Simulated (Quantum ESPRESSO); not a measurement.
The system is TiS2.

```
Ti S
1.0
     3.41200    0.00000    0.00000
    -1.70600    2.95488    0.00000
     0.00000    0.00000    5.69500
Ti S
1 2
Cartesian
  0.0000 0.0000 0.0000
  1.7060 0.9850 4.2713
  0.0000 1.9699 1.4238
```

```yaml
Program: Quantum ESPRESSO 7.5
Task: phonons
Functional: PBEsol
Potentials_or_basis: GBRV 1.5 PBEsol
Cutoff: 612 eV
Density_cutoff: 4898 eV
k_mesh: 9 × 9 × 5
Occupations: gaussian, width 0.2 eV
Spin: no spin polarisation
Mixing_beta: 0.5
Most_SCF_iterations: 120
SCF_threshold: 6e-10 Ry
```

The cell and the atoms were relaxed first, to 18.20 Å³/atom (a = 3.346 Å, b = 3.346 Å, c = 5.630 Å, α = 90.00°, β = 90.00°, γ = 120.00°), and the response was taken there.

```
Ti S
1.0
     3.34596    0.00000    0.00000
    -1.67298    2.89768    0.00000
     0.00000    0.00000    5.62997
Ti S
1 2
Direct
  0.00000 0.00000 0.00000
  0.66667 0.33333 0.74641
  0.33333 0.66667 0.25359
```

Task: What is the highest optical frequency at the zone centre?

Result: 378 cm⁻¹, a mode of symmetry A2u (IR).

Optical modes at Γ, degenerate ones joined:
```
cm⁻¹  components  symmetry  active in
 194           2        Eu         IR
 241           2        Eg      Raman
 334           1       A1g      Raman
 378           1       A2u         IR
```

Caveat: the mesh is thin for the phonons of a metal; the layers were relaxed without a dispersion term, so their spacing and the soft interlayer modes are unreliable.

The PBEsol phonon run behind this took 24 min of wall time on one thread of Arm Neoverse V1. The host was shared with other jobs.
